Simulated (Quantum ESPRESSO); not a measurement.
# SiRu (Pm-3m) in Quantum ESPRESSO: equation of state

Aim: energy against volume of SiRu in PBE, for its equilibrium volume and stiffness.

Everything below comes from runs of Quantum ESPRESSO 7.5. Logs are shortened: lines on timing, memory, paths and dates and some standing lists are left out, and cuts for length are marked.

## 1. Starting point

The structure is cubic, space group Pm-3m (No. 221). Conventional cell: a = 2.916 Å, b = 2.916 Å, c = 2.916 Å, α = 90.00°, β = 90.00°, γ = 90.00°. Ru (site symmetry m-3m) is surrounded by 8 Si at 2.53 Å. Si (site symmetry m-3m) is surrounded by 8 Ru at 2.53 Å.

The cell comes from a database or a generator and needn't be the stable form of this composition.

## 2. Single point, PBE, 11.66 Å³/atom

The input, pw.in:

```
&CONTROL
  calculation = 'scf'
  prefix = 'pwscf'
  outdir = './tmp'
  pseudo_dir = './pseudo'
  tprnfor = .true.
  tstress = .true.
  disk_io = 'nowf'
/
&SYSTEM
  ibrav = 0
  nat = 2
  ntyp = 2
  ecutwfc = 60
  ecutrho = 440
  nbnd = 16
  occupations = 'smearing'
  smearing = 'fd'
  degauss = 0.00367493
/
&ELECTRONS
  conv_thr = 4d-10
  electron_maxstep = 120
  mixing_beta = 0.5
/
ATOMIC_SPECIES
Ru   101.0700 Ru_ONCV_PBE-1.0.oncvpsp.upf
Si    28.0850 Si.pbe-n-rrkjus_psl.1.0.0.UPF
CELL_PARAMETERS angstrom
   2.8565946303    0.0000000000    0.0000000000
   0.0000000000    2.8565946303    0.0000000000
   0.0000000000    0.0000000000    2.8565946303
ATOMIC_POSITIONS crystal
Ru     0.0000000000    0.0000000000    0.0000000000
Si     0.5000000000    0.5000000000    0.5000000000
K_POINTS automatic
9 9 9 0 0 0
```

Potentials or basis: SSSP 1.3 efficiency PBE.

Started as:

```console
$ OMP_NUM_THREADS=1 pw.x -in pw.in > pw.out
```

pw.out:

```text
This program is part of the open-source Quantum ESPRESSO suite
     for quantum simulation of materials; please cite
[... 9 lines left out ...]
     --------------------
     sticks:   dense  smooth     PW     G-vecs:    dense   smooth      PW
     Sum        1009     553    177                24405     9843    1743

     Using Slab Decomposition

     bravais-lattice index     =            0
     lattice parameter (alat)  =       5.3982  a.u.
     unit-cell volume          =     157.3050 (a.u.)^3
     number of atoms/cell      =            2
     number of atomic types    =            2
     number of electrons       =        20.00
     number of Kohn-Sham states=           16
     kinetic-energy cutoff     =      60.0000  Ry
     charge density cutoff     =     440.0000  Ry
     scf convergence threshold =      4.0E-10
     mixing beta               =       0.5000
     number of iterations used =            8  plain     mixing
     Exchange-correlation= PBE
                           (   1   4   3   4   0   0   0)

     celldm(1)=   5.398182  celldm(2)=   0.000000  celldm(3)=   0.000000
     celldm(4)=   0.000000  celldm(5)=   0.000000  celldm(6)=   0.000000

     crystal axes: (cart. coord. in units of alat)
               a(1) = (   1.000000   0.000000   0.000000 )
               a(2) = (   0.000000   1.000000   0.000000 )
               a(3) = (   0.000000   0.000000   1.000000 )

     reciprocal axes: (cart. coord. in units 2 pi/alat)
               b(1) = (  1.000000  0.000000  0.000000 )
               b(2) = (  0.000000  1.000000  0.000000 )
               b(3) = (  0.000000  0.000000  1.000000 )

     PseudoPot. # 1 for Ru read from file:
     Ru_ONCV_PBE-1.0.oncvpsp.upf
     Pseudo is Norm-conserving, Zval = 16.0
     Generated using ONCVPSP code by D. R. Hamann
     Using radial grid of 1458 points,  6 beta functions with:
                l(1) =   0
                l(2) =   0
                l(3) =   1
                l(4) =   1
                l(5) =   2
                l(6) =   2

     PseudoPot. # 2 for Si read from file:
     Si.pbe-n-rrkjus_psl.1.0.0.UPF
     Pseudo is Ultrasoft + core correction, Zval =  4.0
     Generated using "atomic" code by A. Dal Corso  v.5.1
     Using radial grid of 1141 points,  6 beta functions with:
                l(1) =   0
                l(2) =   0
                l(3) =   1
                l(4) =   1
                l(5) =   2
                l(6) =   2
     Q(r) pseudized with 0 coefficients

     atomic species   valence    mass     pseudopotential
     Ru               16.00   101.07000     Ru( 1.00)
     Si                4.00    28.08500     Si( 1.00)

     48 Sym. Ops., with inversion, found

   Cartesian axes

     site n.     atom                  positions (alat units)
         1        Ru     tau(   1) = (   0.0000000   0.0000000   0.0000000  )
         2        Si     tau(   2) = (   0.5000000   0.5000000   0.5000000  )

     number of k points=    35  Fermi-Dirac smearing, width (Ry)=  0.0037
                       cart. coord. in units 2pi/alat
        k(    1) = (   0.0000000   0.0000000   0.0000000), wk =   0.0027435
        k(    2) = (   0.0000000   0.0000000   0.1111111), wk =   0.0164609
        k(    3) = (   0.0000000   0.0000000   0.2222222), wk =   0.0164609
        k(    4) = (   0.0000000   0.0000000   0.3333333), wk =   0.0164609
        k(    5) = (   0.0000000   0.0000000   0.4444444), wk =   0.0164609
        k(    6) = (   0.0000000   0.1111111   0.1111111), wk =   0.0329218
[... 27 lines left out ...]
        k(   34) = (   0.3333333   0.4444444   0.4444444), wk =   0.0658436
        k(   35) = (   0.4444444   0.4444444   0.4444444), wk =   0.0219479

     Dense  grid:    24405 G-vectors     FFT dimensions: (  40,  40,  40)

     Smooth grid:     9843 G-vectors     FFT dimensions: (  27,  27,  27)

     Initial potential from superposition of free atoms

     starting charge      19.9989, renormalised to      20.0000
     Starting wfcs are   14 randomized atomic wfcs +    2 random wfcs

     Self-consistent Calculation

     iteration #  1     ecut=    60.00 Ry     beta= 0.50
     Davidson diagonalization with overlap
     ethr =  1.00E-02,  avg # of iterations =  3.8

     Threshold (ethr) on eigenvalues was too large:
     Diagonalizing with lowered threshold

     Davidson diagonalization with overlap
     ethr =  2.79E-04,  avg # of iterations =  1.5

     total energy              =    -200.03345242 Ry
     estimated scf accuracy    <       0.05428629 Ry

     iteration #  2     ecut=    60.00 Ry     beta= 0.50
     Davidson diagonalization with overlap
     ethr =  2.71E-04,  avg # of iterations =  2.0

     total energy              =    -200.04094756 Ry
     estimated scf accuracy    <       0.02726084 Ry

     iteration #  3     ecut=    60.00 Ry     beta= 0.50
     Davidson diagonalization with overlap
     ethr =  1.36E-04,  avg # of iterations =  1.7

     total energy              =    -200.04540004 Ry
     estimated scf accuracy    <       0.00191296 Ry
[... 19 lines left out ...]
     total energy              =    -200.04563562 Ry
     estimated scf accuracy    <       0.00000004 Ry

     iteration #  7     ecut=    60.00 Ry     beta= 0.50
     Davidson diagonalization with overlap
     ethr =  1.80E-10,  avg # of iterations =  3.6

     total energy              =    -200.04563565 Ry
     estimated scf accuracy    <       0.00000001 Ry

     iteration #  8     ecut=    60.00 Ry     beta= 0.50
     Davidson diagonalization with overlap
     ethr =  5.98E-11,  avg # of iterations =  1.1

     End of self-consistent calculation

          k = 0.0000 0.0000 0.0000 (  1237 PWs)   bands (ev):

   -51.7047 -21.6359 -21.6359 -21.6359   7.6248  15.7054  15.7054  20.3463
    20.3463  20.3463  24.1818  24.1818  24.1818  30.9827  30.9827  34.0261

          k = 0.0000 0.0000 0.1111 (  1245 PWs)   bands (ev):

   -51.7012 -21.6781 -21.6322 -21.6322   7.8800  15.7340  15.8126  19.8428
    19.8428  20.3885  23.3768  24.8608  24.8608  30.3465  31.6134  34.8568

          k = 0.0000 0.0000 0.2222 (  1253 PWs)   bands (ev):

   -51.6923 -21.7840 -21.6227 -21.6227   8.6181  15.5270  16.1032  18.9363
    18.9363  20.4977  22.2649  26.3148  26.3148  28.9564  32.2671  36.6636

          k = 0.0000 0.0000 0.3333 (  1233 PWs)   bands (ev):

   -51.6822 -21.9026 -21.6119 -21.6119   9.7645  14.5629  16.4747  18.1815
    18.1815  20.6262  22.1213  27.5865  28.0473  28.0473  32.5231  34.2587
[... 143 lines left out ...]
   -51.6324 -21.9078 -21.8297 -21.8244  12.4470  14.4570  14.5102  19.6080
    19.6459  21.2295  21.3821  23.6440  26.8881  28.7524  29.5303  31.0602

          k = 0.3333 0.4444 0.4444 (  1236 PWs)   bands (ev):

   -51.6261 -21.8983 -21.8974 -21.8180  12.7720  14.1904  14.2424  19.7865
    20.2704  21.3687  21.9661  23.5458  25.9919  28.2616  29.9706  30.0595

          k = 0.4444 0.4444 0.4444 (  1253 PWs)   bands (ev):

   -51.6199 -21.8890 -21.8878 -21.8878  13.3829  13.8178  13.8178  18.9692
    21.5830  21.5830  23.0477  24.6940  24.6940  28.5288  28.5288  28.9726

     the Fermi energy is    21.4505 ev

!    total energy              =    -200.04563565 Ry
     estimated scf accuracy    <          2.8E-10 Ry
     smearing contrib. (-TS)   =      -0.00028446 Ry
     internal energy E=F+TS    =    -200.04535119 Ry

     The total energy is F=E-TS. E is the sum of the following terms:
     one-electron contribution =     -50.40524976 Ry
     hartree contribution      =      38.76199288 Ry
     xc contribution           =     -26.42296884 Ry
     ewald contribution        =    -161.97912548 Ry

     convergence has been achieved in   8 iterations

     Forces acting on atoms (cartesian axes, Ry/au):

     atom    1 type  1   force =     0.00000000    0.00000000    0.00000000
     atom    2 type  2   force =     0.00000000    0.00000000    0.00000000

     Total force =     0.000000     Total SCF correction =     0.000000

     Computing stress (Cartesian axis) and pressure

          total   stress  (Ry/bohr**3)                   (kbar)     P=      253.02
   0.00171997   0.00000000   0.00000000          253.02        0.00        0.00
   0.00000000   0.00171997   0.00000000            0.00      253.02        0.00
   0.00000000   0.00000000   0.00171997            0.00        0.00      253.02

=------------------------------------------------------------------------------=
   JOB DONE.
=------------------------------------------------------------------------------=
```

Run time: 12 s. Hardware: 1 thread of Arm Neoverse V1, shared host; peak memory 0.12 GiB.

What came out:

- Free energy: -2721.7595 eV
- Pressure: 25.3 GPa
- Band gap on the k mesh: none (metal or under the smearing width)

[end of part 1 of 2]
